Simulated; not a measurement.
TiSi: the effect of functional

TiSi:

```xyz
2
Lattice="3.8489 0.0000 0.0000 0.0000 1.8305 2.1676 0.0000 -1.8305 2.1676" Properties=species:S:1:pos:R:3 pbc="T T T"
Ti    0.0000    0.0000    0.1944
Si    1.9245    0.0000    2.4133
```

The cell comes from a database or a generator and needn't be the stable form of this composition.

The cell isn't the ideal one: volume scaled by 1.04.

Alike in all runs:

- Program: an electronic-structure code
- Task: single point
- Potentials or basis: built-in PAW
- k mesh: 7 × 10 × 10
- Occupations: fermi-dirac, width 0.05 eV
- Spin: no spin polarisation

```csv
functional,cutoff,pressure (GPa),largest force (eV/Å)
LDA,420 eV (not typed: the program's choice for these potentials),-12.4,0.02
PBEsol,420 eV (not typed: the program's choice for these potentials),?,?
r2SCAN,500 eV (not typed: the program's choice for these potentials),-6.9,0.03
```

Task: What does the run with functional PBEsol give?

Result: Pressure -9.1 GPa; largest force 0.03 eV/Å.

Caveats: the PAW data sets come from PBE, with cores solved anew for the run's functional, which leaves a small shift of forces and pressure.

Wall time of the runs with 2 atoms in the input: PBEsol single point, 6 s; LDA single point, 7.5 s; r2SCAN single point, 15 s. They ran on 2 threads of Intel Xeon at 2.5 GHz (Skylake/Cascade Lake). This isn't a like-for-like benchmark. The hosts were shared with other jobs. The program was a development build.
